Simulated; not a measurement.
## ScPO$_{4}$, a database entry at a rescaled volume

```
CELL_PARAMETERS angstrom
-3.33770 3.33770 2.94106
3.33770 -3.33770 2.94106
3.33770 3.33770 -2.94106
ATOMIC_POSITIONS crystal
Sc 0.87500 0.12500 0.75000
Sc 0.12500 0.87500 0.25000
P 0.62500 0.37500 0.25000
P 0.37500 0.62500 0.75000
O 0.27670 0.20670 0.07000
O 0.20670 0.63670 0.93000
O 0.63670 0.20670 0.43000
O 0.20670 0.27670 0.57000
O 0.72330 0.79330 0.93000
O 0.79330 0.72330 0.43000
O 0.36330 0.79330 0.57000
O 0.79330 0.36330 0.07000
```

Method: r2SCAN, no spin polarisation; PAW, plane waves to 500 eV, 6×6×6 Γ-centred mesh, fermi-dirac occupations (width 0.1 eV), atoms fixed.

**Band edges.** Within 0.7 eV of the edges, the states project mainly on O p (97 %) below the gap and on Sc d (88 %) above it.
**Stress.** The pressure is -8.5 GPa (compression positive), so with the atoms held at these fractions the cell would first shrink. The principal stresses -10.2, -7.6, -7.6 GPa differ, so its shape would change too.
**Electronic structure.** The gap is 4.97 eV, indirect (the least direct gap found is 5.18 eV).
**Forces.** The largest is on O5 (and as large on other atoms): 0.59 eV/Å, components (0.00, 0.51, 0.30). It makes 10° with the line to a nearest neighbour, P3 at 1.56 Å, pointing towards it.

Origin: a database entry at a rescaled volume.

Time and hardware: the run behind this (12 atoms in its input) took 2.6 min on one thread (processor not recorded). The program was a development build.
